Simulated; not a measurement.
# ZrS2: response to strain

ZrS2 is deformed so: equal xx and yy strain of -2 %. What stress and forces result, by LAPW, PAW and all-electron datasets made for the crystal?

Computed with an electronic-structure code (DFT PBEsol, scalar-relativistic, unless a step's input says otherwise).

### Step 1. The starting structure

It takes space group P-3m1 (No. 164, trigonal). Conventional cell: a = 3.630 Å, b = 3.630 Å, c = 5.850 Å, α = 90.00°, β = 90.00°, γ = 120.00°. Zr (site symmetry -3m) is surrounded by 6 S at 2.55 Å. S (site symmetry 3m) has 3 Zr at 2.55 Å as nearest neighbours.

As a file:

```
CELL_PARAMETERS angstrom
3.63000 0.00000 0.00000
-1.81500 3.14367 0.00000
0.00000 0.00000 5.85000
ATOMIC_POSITIONS crystal
Zr 0.00000 0.00000 0.00000
S 0.33333 0.66667 0.24920
S 0.66667 0.33333 0.75080
```

Atoms are numbered in the order of the input: Zr1, S2, S3.

### Step 2. After the deformation

Space group P-3m1 before, P-3m1 after.

### Step 3. All-electron LAPW

Contents of input.yaml:

```yaml
crystal:
  lattice:
    - [3.5573990598, 0.0, 0.0]
    - [-1.7786995299, 3.0807979571, 0.0]
    - [0.0, 0.0, 5.85]
  atoms:
    - { symbol: Zr, position: [0.0, 0.0, 0.0] }
    - { symbol: S, position: [0.3333333333, 0.6666666667, 0.2492] }
    - { symbol: S, position: [0.6666666667, 0.3333333333, 0.7508] }
kpoints:
  mp_grid: { grid: [10, 10, 5] }
  band_path:
    path:
      - [0.0, 0.0, 0.0]
      - [0.5, 0.0, 0.0]
      - [0.3333333333, 0.3333333333, 0.0]
      - [0.0, 0.0, 0.0]
      - [0.0, 0.0, 0.5]
      - [0.5, 0.0, 0.5]
      - [0.3333333333, 0.3333333333, 0.5]
      - [0.0, 0.0, 0.5]
      - [0.5, 0.0, 0.5]
    npoints: 5
scf:
  occupations: { method: fermi_dirac, width: 0.01 }
hamiltonian:
  xc: pbesol
  pseudopotentials: { kind: all_electron, lapw: { basis_error: 0.001 } }
output:
  forces: true
  stress: true
  eigenvalues: true
```

Command:

```bash
> dft run input.yaml --threads 1 --pin off --max-ram 6144MiB --backend cpu --events-out ev --progress --plain --runs-dir out
```

What it wrote (excerpt; [...] marks lines left out):

```text
LAPW: plane waves up to 7.716 Å⁻¹, error target 1.0e-3 eV per atom; small_component_spin mean_spin; S in spheres of 1.142 Å, 14 of its electrons in bands, Dirac shells []; Zr in spheres of 1.376 Å, 28 of its electrons in bands, Dirac shells []
[...]
Pseudopotentials: kind: all_electron
Pseudopotential: Zr, LAPW, valence charge 28, Koelling and Harmon's equation, gaussian nucleus
Pseudopotential: S, LAPW, valence charge 14, Koelling and Harmon's equation, gaussian nucleus
Functional definition: PBEsol
[...]
Crystal: 3 atoms, lattice volume = 64.114 Å³
Basis set: ecut = 226.81092209403505 eV, 525 PW (Γ), exchange–correlation at level 2
Bands: 34, of which v1, the nominal top of the filled ones, is band 28 counted from 1 (27 counted from 0)
Symmetry: 12 space group operations
Space group: P-3m1 (ITA 164), of the structure as read, at distance tolerance 4.0e-5 Å
k-points: 58 of 500
[...]
SCF iter   1: F=—  HF=-119568.370341 eV  |F-HF|=—  |Δ(HF+E_count)|=         —  Δρ=4.44e-2  dr2=1.82e0  ethr=3.24e-3  ⟨swp⟩=2.0  Hψ=13206  notcnv=0
[...]
the basis was enlarged: its passes take 252.0 KiB over the memory plan, 1 of 1 planned eigensolver slots
[...]
SCF iter   9: F=-119567.659745 eV  HF=-119567.659745 eV  |F-HF|=7.09e-9  |Δ(HF+E_count)|=   2.29e-7  Δρ=3.83e-6  dr2=1.27e-8  ethr=3.22e-10  ⟨swp⟩=3.0  Hψ=6235  notcnv=0
[...]
NSCF: frozen V_eff on 41 k-points
SCF converged after 9 iterations
Free energy (F): -119567.659745 eV
[...]
E sigma→0 (E₀):  -119567.659745 eV
Fermi energy:    9.291757 eV
[...]
--- Forces (eV/Å), atoms counted from 1 ---
  atom   1  Zr     0.00000000    -0.00000000     0.00000000
  atom   2  S      0.00000000     0.00000000     0.34789163
  atom   3  S      0.00000000     0.00000000    -0.34789163
[...]
--- Stress (GPa, compression-positive) ---
        4.817668      -0.000000      -0.000000
        0.000000       4.817668       0.000000
       -0.000000       0.000000       2.652430
  P = ⅓ Tr σ = 4.0959 GPa (40.959 kbar)
--- Band table (eV; the first three rows and the last of 58) ---
[...]
```

Run time: 14 s. Hardware: 1 thread of Intel Xeon 6975P-C (Granite Rapids), shared host; peak memory 0.42 GiB.

Read from it: pressure 4.10 GPa; gap 0.65 eV, indirect from Γ to L; largest force 0.348 eV/Å.

### Step 4. PAW with frozen cores

Contents of input.yaml:

```yaml
crystal:
  lattice:
    - [3.5573990598, 0.0, 0.0]
    - [-1.7786995299, 3.0807979571, 0.0]
    - [0.0, 0.0, 5.85]
  atoms:
    - { symbol: Zr, position: [0.0, 0.0, 0.0] }
    - { symbol: S, position: [0.3333333333, 0.6666666667, 0.2492] }
    - { symbol: S, position: [0.6666666667, 0.3333333333, 0.7508] }
kpoints:
  mp_grid: { grid: [10, 10, 5] }
scf:
  occupations: { method: fermi_dirac, width: 0.01 }
hamiltonian:
  xc: pbesol
  pseudopotentials: { kind: paw }
output:
  forces: true
  stress: true
  eigenvalues: true
  efg: { contact_densities: true }
```

Command:

```bash
> dft run input.yaml --threads 1 --pin off --max-ram 6144MiB --backend cpu --events-out ev --progress --plain --runs-dir out
```

What it wrote:

```text
Zr: output.efg is read without spin–orbit coupling, which moves field gradients at and beside such atoms by some per cent and up to a factor of two; PAW files take it under magnetization.noncollinear and magnetization.spin_orbit
Engine: dft
Pseudopotentials: kind: paw
Pseudopotential: Zr, paw, valence charge 12, recommended cutoff 420 eV (normal)
Pseudopotential: S, paw, valence charge 6, recommended cutoff 420 eV (normal)
[... 1 set-up line as earlier in the session ...]
  exchange = pbesol_x
  correlation = pbesol_c
Crystal: 3 atoms, lattice volume = 64.114 Å³
Basis set: ecut = 420 eV, 1249 PW (Γ), exchange–correlation on 48×48×80 points (8 copies of the dense FFT grid, shifted against one another)
Bands: 16, of which v1, the nominal top of the filled ones, is band 12 counted from 1 (11 counted from 0)
[... 2 set-up lines as earlier in the session ...]
k-points: 58 of 500
Non-local potential: Zr, projectors of the file, l = 0: 3, l = 1: 2, l = 2: 2, l = 3: 2
Non-local potential: S, projectors of the file, l = 0: 2, l = 1: 2, l = 2: 2
PAW form: soft (Blöchl's): semilocal exchange-correlation on the pseudo side does not see the compensation charge
PAW frozen core: Zr, regenerated for the run's functional, and the local potential with it (the file was generated under x = pbe(κ = 0.804, μ = 0.2195149727645171), c = pbe(β = 0.06672455060314922))
PAW frozen core: S, regenerated for the run's functional, and the local potential with it (the file was generated under x = pbe(κ = 0.804, μ = 0.2195149727645171), c = pbe(β = 0.06672455060314922))
PAW one-centre angular grid: Zr, 590 points (default); XC on 64 Gauss nodes
PAW one-centre angular grid: S, 110 points (default); XC on 64 Gauss nodes
Initial density: superposition of atomic densities (neutral atoms: chi_scale 0, normalization atom), corrected by the library's trained network
Initial wavefunctions: pseudopotential atomic-orbital guess
Functional: x = pbesol(κ = 0.804, μ = 0.12345679012345678), c = pbesol(β = 0.046)
SCF iter   1: F=—  HF=-5903.128186 eV  |F-HF|=—  |Δ(HF+E_count)|=         —  Δρ=5.55e-3  dr2=4.21e-2  ethr=1.77e-3  ⟨swp⟩=6.1  Hψ=5264  notcnv=0
preconditioner: auto → Resta (q_TF=auto, 2.316 Å⁻¹)  ε∞=6.4  [insulator: Δε(μ)=0.617 eV  Ē_g=8.008 eV  σ=0.010 eV  W_gap=1.00  n_scr=22 (ndim 8)  ℏωp=18.5 eV  f_vac=0.012  D(μ)=0.00/eV (n_scr^D=0)  ε∞_Penn≈6.4]
SCF iter   2: F=—  HF=-5903.119837 eV  |F-HF|=—  |Δ(HF+E_count)|=   8.35e-3  Δρ=1.80e-3  dr2=2.07e-3  ethr=1.75e-4  ⟨swp⟩=2.0  Hψ=1590  notcnv=0
SCF iter   3: F=—  HF=-5903.119662 eV  |F-HF|=—  |Δ(HF+E_count)|=   1.75e-4  Δρ=8.78e-4  dr2=5.04e-4  ethr=8.62e-6  ⟨swp⟩=3.0  Hψ=1576  notcnv=0
SCF iter   4: F=—  HF=-5903.119669 eV  |F-HF|=—  |Δ(HF+E_count)|=   7.68e-6  Δρ=1.28e-4  dr2=1.04e-5  ethr=2.10e-6  ⟨swp⟩=2.4  Hψ=1647  notcnv=0
SCF iter   5: F=—  HF=-5903.119730 eV  |F-HF|=—  |Δ(HF+E_count)|=   6.02e-5  Δρ=2.97e-5  dr2=7.84e-7  ethr=4.34e-8  ⟨swp⟩=2.3  Hψ=1417  notcnv=0
SCF iter   6: F=-5903.119731 eV  HF=-5903.119731 eV  |F-HF|=3.49e-8  |Δ(HF+E_count)|=   1.12e-6  Δρ=6.85e-6  dr2=5.61e-8  ethr=4.17e-10  ⟨swp⟩=6.0  Hψ=4463  notcnv=0
SCF 1 converged in 6 iterations: F = -5903.119731 eV  dr2 = 5.61e-8
SCF converged after 6 iterations
Free energy (F): -5903.119731 eV
Harris-Foulkes:  -5903.119731 eV  (|F-HF|=3.49e-8)
Internal energy: -5903.119731 eV  (E = F + TS)
E sigma→0 (E₀):  -5903.119731 eV
Fermi energy:    8.119248 eV
--- Per-component energies (eV) ---
  E_band       = -148.517232
  E_kinetic    = 549.796349
  E_local      = -1273.424489  (includes V_loc(G=0)·N_el)
  E_nonlocal   = 136.892921
  E_hartree    = 448.272518
  E_xc         = -354.668020
  E_vxc        = -367.580703  (∫ρ·V_xc dr)
  E_paw        = -4067.898159  (= ΣΔE_a)
  E_vpaw       = -90.752200  (= ΣTr[D̂ρ^β])
  E_aug_tail   = 0.000025  (compensation charges beyond the density's cutoff)
  E_ewald      = -1342.380495
  E_core_change = 0.289619  (= ΣΔE_core)
  E_smearing   = -0.000000  (= −TS)
  E_closure    = 0.000000  (closes the sum)
  Σ components = -5903.119731   (vs F -5903.119731, Δ=0.00e0)
--- Forces (eV/Å), atoms counted from 1 ---
  atom   1  Zr     0.00000000     0.00000000     0.00000000
  atom   2  S      0.00000000     0.00000000     0.34604286
  atom   3  S     -0.00000000    -0.00000000    -0.34604286
  max |Σ_I F_I| component: 1.58e-30 eV/Å
--- Stress (GPa, compression-positive) ---
        4.793295       0.000000       0.000000
        0.000000       4.793295       0.000000
        0.000000       0.000000       2.635032
  P = ⅓ Tr σ = 4.0739 GPa (40.739 kbar)
--- PAW observables at the nuclei: V_zz in 10²¹ V/m², potentials from the cell's mean, atoms counted from 1 ---
  atom   1  Zr V_zz =    -2.187075   η = 0.0000   by run symmetry: allowed
            electrostatic potential = -5921.605247 V   contact ρ = 489715.322452 e/Å³
  atom   2  S  V_zz =    +0.377722   η = 0.0000   by run symmetry: allowed
            electrostatic potential = -1634.866733 V   contact ρ = 19701.254822 e/Å³
  atom   3  S  V_zz =    +0.377722   η = 0.0000   by run symmetry: allowed
            electrostatic potential = -1634.866733 V   contact ρ = 19701.254822 e/Å³
--- Band table (eV; the first three rows and the last of 58) ---
  k-point 0: bands = ["-40.8681", "-19.0302", "-18.8241", "-18.8241", "-5.2270", "-3.5673", "2.9339", "4.9199", "4.9199", "7.7251", "7.7737", "7.7737", "9.3471", "9.3471", "9.9519", "12.8169"]
  k-point 1: bands = ["-40.8681", "-19.0306", "-18.8241", "-18.8241", "-5.1413", "-3.7137", "3.2470", "4.9341", "4.9341", "7.0426", "7.7192", "7.7192", "9.3333", "9.3333", "10.2501", "12.9629"]
  k-point 2: bands = ["-40.8681", "-19.0311", "-18.8241", "-18.8241", "-4.9575", "-3.9903", "3.9660", "4.9578", "4.9578", "5.9354", "7.6335", "7.6335", "9.3105", "9.3105", "10.5017", "13.2163"]
  k-point 57: bands = ["-40.8348", "-19.1131", "-19.0407", "-18.9339", "-3.8197", "-3.6612", "3.8491", "3.9848", "4.7072", "5.4496", "5.8135", "5.9659", "10.1093", "10.4725", "11.0981", "13.1890"]
```

Wall time 3.2 s (1 thread of Intel Xeon 6975P-C (Granite Rapids), shared host); peak memory 0.43 GiB.

Result: pressure 4.07 GPa; gap on the k mesh 0.69 eV; largest force 0.346 eV/Å; Vzz Zr1 -2.19 (η = 0.00), S2 0.38 (η = 0.00) (10²¹ V/m²).

### Step 5. All-electron PAW on datasets made for the crystal

input.yaml, as its differences from that of step 4:

```diff
@@ -15,3 +15,3 @@
   xc: pbesol
-  pseudopotentials: { kind: paw }
+  pseudopotentials: { kind: all_electron, datasets: crystal }
 output:
```

Command:

```bash
> dft run input.yaml --threads 1 --pin off --max-ram 6144MiB --backend cpu --events-out ev --progress --plain --runs-dir out
```

What it wrote:

```text
hamiltonian.pseudopotentials.datasets: crystal makes datasets for this crystal and solves the spheres of its atoms anew in each pass: cutoff 260.0 eV, the density's 1040.0 eV; for an error of 0.50 meV an atom under PBE, 1.5 meV for the cell; an energy difference from a run of another recipe may be off by several times the error for the cell, under r2SCAN by more, where some 0.1 meV an atom stays at smaller errors; S in spheres of 1.175 Å, 6 of its electrons in bands; Zr in spheres of 1.339 Å, 12 of its electrons in bands
Zr: output.efg is read without spin–orbit coupling, which moves field gradients at and beside such atoms by some per cent and up to a factor of two; PAW files take it under magnetization.noncollinear and magnetization.spin_orbit
[... 2 set-up lines as earlier in the session ...]
Pseudopotential: Zr, paw, valence charge 12, recommended cutoff 260 eV (normal), Koelling and Harmon's equation, gaussian nucleus
Pseudopotential: S, paw, valence charge 6, recommended cutoff 260 eV (normal), Koelling and Harmon's equation, gaussian nucleus
[... 3 set-up lines as earlier in the session ...]
Crystal: 3 atoms, lattice volume = 64.114 Å³
Basis set: ecut = 260 eV, 603 PW (Γ), exchange–correlation on 40×40×64 points (8 copies of the dense FFT grid, shifted against one another)
Bands: 16, of which v1, the nominal top of the filled ones, is band 12 counted from 1 (11 counted from 0)
[... 2 set-up lines as earlier in the session ...]
k-points: 58 of 500
Non-local potential: Zr, projectors of the file, l = 0: 2, l = 1: 2, l = 2: 2
Non-local potential: S, projectors of the file, l = 0: 1, l = 1: 1, l = 2: 2
[... 1 set-up line as earlier in the session ...]
PAW one-centre angular grid: Zr, 590 points (default); XC on its mesh's 1883 points in the sphere
PAW one-centre angular grid: S, 110 points (default); XC on its mesh's 1937 points in the sphere
Initial density: superposition of atomic densities (neutral atoms: chi_scale 0, normalization atom)
[... 2 set-up lines as earlier in the session ...]
iter 1 solved again at ethr=1.00e-2 eV; its pass at ethr=1.00e-1 eV (dr2=2.41e0 eV) is discarded
SCF iter   1: F=—  HF=-119568.343495 eV  |F-HF|=—  |Δ(HF+E_count)|=         —  Δρ=4.95e-2  dr2=2.38e0  ethr=1.00e-2  ⟨swp⟩=2.2  Hψ=4872  notcnv=0
preconditioner: auto → Resta (q_TF=auto, 2.316 Å⁻¹)  ε∞=5.6  [insulator: Δε(μ)=1.416 eV  Ē_g=8.689 eV  σ=0.010 eV  W_gap=1.00  n_scr=22 (ndim 8)  ℏωp=18.5 eV  f_vac=0.000  D(μ)=0.00/eV (n_scr^D=0)  ε∞_Penn≈5.6]
SCF iter   2: F=—  HF=-119567.762295 eV  |F-HF|=—  |Δ(HF+E_count)|=   5.81e-1  Δρ=2.18e-2  dr2=4.43e-1  ethr=9.91e-3  ⟨swp⟩=2.6  Hψ=1909  notcnv=0
iter 3 solved again at ethr=1.20e-4 eV; its pass at ethr=1.85e-3 eV (dr2=2.88e-2 eV) is discarded
SCF iter   3: F=—  HF=-119567.659220 eV  |F-HF|=—  |Δ(HF+E_count)|=   1.03e-1  Δρ=6.91e-3  dr2=2.90e-2  ethr=1.20e-4  ⟨swp⟩=2.6  Hψ=4829  notcnv=0  defer=11
SCF iter   4: F=—  HF=-119567.659157 eV  |F-HF|=—  |Δ(HF+E_count)|=   6.31e-5  Δρ=1.54e-3  dr2=2.50e-3  ethr=1.20e-4  ⟨swp⟩=2.1  Hψ=1863  notcnv=0  defer=6
SCF iter   5: F=—  HF=-119567.660559 eV  |F-HF|=—  |Δ(HF+E_count)|=   1.40e-3  Δρ=5.66e-4  dr2=2.65e-4  ethr=1.04e-5  ⟨swp⟩=3.7  Hψ=2787  notcnv=0  defer=16
SCF iter   6: F=—  HF=-119567.660693 eV  |F-HF|=—  |Δ(HF+E_count)|=   1.33e-4  Δρ=1.99e-4  dr2=5.52e-5  ethr=1.10e-6  ⟨swp⟩=3.2  Hψ=2024  notcnv=0  defer=10
SCF iter   7: F=—  HF=-119567.660732 eV  |F-HF|=—  |Δ(HF+E_count)|=   3.98e-5  Δρ=9.42e-5  dr2=9.61e-6  ethr=2.30e-7  ⟨swp⟩=3.2  Hψ=1901  notcnv=0  defer=6
SCF iter   8: F=—  HF=-119567.660738 eV  |F-HF|=—  |Δ(HF+E_count)|=   5.64e-6  Δρ=1.95e-5  dr2=4.18e-7  ethr=4.00e-8  ⟨swp⟩=3.1  Hψ=1959  notcnv=0  defer=6
SCF iter   9: F=-119567.660739 eV  HF=-119567.660739 eV  |F-HF|=4.93e-9  |Δ(HF+E_count)|=   4.92e-7  Δρ=5.22e-6  dr2=3.40e-8  ethr=1.74e-9  ⟨swp⟩=3.3  Hψ=2112  notcnv=0  defer=2
SCF 1 converged in 9 iterations: F = -119567.660735 eV  dr2 = 3.40e-8
  Residual-converged pass: ⟨swp⟩=3.8  Hψ=2365  notcnv=0  max |occ|·‖R‖ = 6.4e-6 eV (tolerance 6.5e-6 eV)  dr2=3.59e-8  dr2_onsite=6.57e-9  max |Δocc| = 3.8e-21
SCF converged after 9 iterations
Free energy (F): -119567.660735 eV
Harris-Foulkes:  -119567.660735 eV  (|F-HF|=4.93e-9)
Internal energy: -119567.660735 eV  (E = F + TS)
E sigma→0 (E₀):  -119567.660735 eV
Past the cutoff: the bands carry plane waves up to 1.75 times it, of which those up to 1.5 times it add -0.000190 eV an atom, each by itself; the spheres take 0.000085 eV an atom off the energy for waves past 1.75 times it
By the cutoff:   a pressure is off by up to 0.005 GPa (1.2 times the spheres' own share and the shells' term, over an atom's volume, and 0.004 GPa: a bound that held against runs at twice the plane waves)
Past the cutoffs: a stress includes 0.0007 GPa for waves and charges beyond them, in addition to the slope of what the spheres take
In the spheres:  the bands' charges fall short by 1.9e-7 e at most (sound up to 1e-3)
Fermi energy:    9.291669 eV
--- Per-component energies (eV) ---
  The terms above E_closure are by the made datasets' own strengths, without shells solved beside the bands.
--- Forces (eV/Å), atoms counted from 1 ---
  atom   1  Zr     0.00000000     0.00000000     0.00000000
  atom   2  S      0.00000000     0.00000000     0.34784701
  atom   3  S     -0.00000000     0.00000000    -0.34784701
  max |Σ_I F_I| component: 2.31e-18 eV/Å
--- Stress (GPa, compression-positive) ---
        4.816793       0.000000       0.000000
        0.000000       4.816793       0.000000
        0.000000       0.000000       2.652341
  P = ⅓ Tr σ = 4.0953 GPa (40.953 kbar)
--- PAW observables at the nuclei: V_zz in 10²¹ V/m², potentials from the cell's mean, atoms counted from 1 ---
  atom   1  Zr V_zz =    -2.161623   η = 0.0000   by run symmetry: allowed
            electrostatic potential = -5919.721964 V   contact ρ = 489777.614457 e/Å³
  atom   2  S  V_zz =    +0.379785   η = 0.0000   by run symmetry: allowed
            electrostatic potential = -1633.332893 V   contact ρ = 19719.191468 e/Å³
  atom   3  S  V_zz =    +0.379785   η = 0.0000   by run symmetry: allowed
            electrostatic potential = -1633.332893 V   contact ρ = 19719.191468 e/Å³
--- Band table (eV; the first three rows and the last of 58) ---
  k-point 0: bands = ["-39.6935", "-17.8565", "-17.6501", "-17.6501", "-4.0535", "-2.3944", "4.1066", "6.0932", "6.0932", "8.8972", "8.9458", "8.9458", "10.5209", "10.5209"]
  k-point 1: bands = ["-39.6935", "-17.8568", "-17.6501", "-17.6501", "-3.9677", "-2.5409", "4.4196", "6.1074", "6.1074", "8.2153", "8.8913", "8.8913", "10.5071", "10.5071"]
  k-point 2: bands = ["-39.6935", "-17.8573", "-17.6500", "-17.6500", "-3.7839", "-2.8176", "5.1381", "6.1311", "6.1311", "7.1087", "8.8056", "8.8056", "10.4843", "10.4843"]
  k-point 57: bands = ["-39.6602", "-17.9391", "-17.8667", "-17.7602", "-2.6462", "-2.4879", "5.0222", "5.1582", "5.8801", "6.6218", "6.9851", "7.1378", "11.2831", "11.6460"]
```

It took 5.9 s on 1 thread of Intel Xeon 6975P-C (Granite Rapids), shared host; peak memory 0.52 GiB.

In short: pressure 4.10 GPa; gap on the k mesh 0.70 eV; largest force 0.348 eV/Å; Vzz Zr1 -2.16 (η = 0.00), S2 0.38 (η = 0.00) (10²¹ V/m²).

### Step 6. Side by side

Stress (GPa, compression positive):

```
          method    xx    yy    zz    yz    xz    xy
            LAPW  4.82  4.82  2.65  0.00  0.00  0.00
             PAW  4.79  4.79  2.64  0.00  0.00  0.00
crystal datasets  4.82  4.82  2.65  0.00  0.00  0.00
```

Forces (eV/Å):

```
atom  LAPW x  LAPW y  LAPW z  PAW x  PAW y   PAW z  crystal datasets x  crystal datasets y  crystal datasets z
 Zr1   0.000   0.000   0.000  0.000  0.000   0.000               0.000               0.000               0.000
  S2   0.000   0.000   0.348  0.000  0.000   0.346               0.000               0.000               0.348
  S3   0.000   0.000  -0.348  0.000  0.000  -0.346               0.000               0.000              -0.348
```

```
          method  pressure (GPa)  gap on the k mesh (eV)  largest force (eV/Å)  Vzz Zr1 (10²¹ V/m²)  Vzz S2 (10²¹ V/m²)  SCF cycles, all passes
            LAPW            4.10                    0.70                 0.348                    –                   –                       9
             PAW            4.07                    0.69                 0.346                -2.19                0.38                       6
crystal datasets            4.10                    0.70                 0.348                -2.16                0.38                       9
```

### Step 7. What came out

| quantity | value |
| --- | --- |
| pressure | LAPW 4.10, PAW 4.07, crystal datasets 4.10 GPa |
| largest shear or deviatoric stress (LAPW) | 1.44 GPa |

**Reading.** The largest part of the stress beyond the pressure is 1.44 GPa in size, in the zz component; the atoms are carried along and not relaxed. No run of the undeformed cell stands beside it, so the pressure holds what the given cell had before the change. PAW: stress within 0.02 GPa of LAPW, forces within 2 meV/Å. Crystal datasets: stress within 0.01 GPa of LAPW, forces within 1 meV/Å.
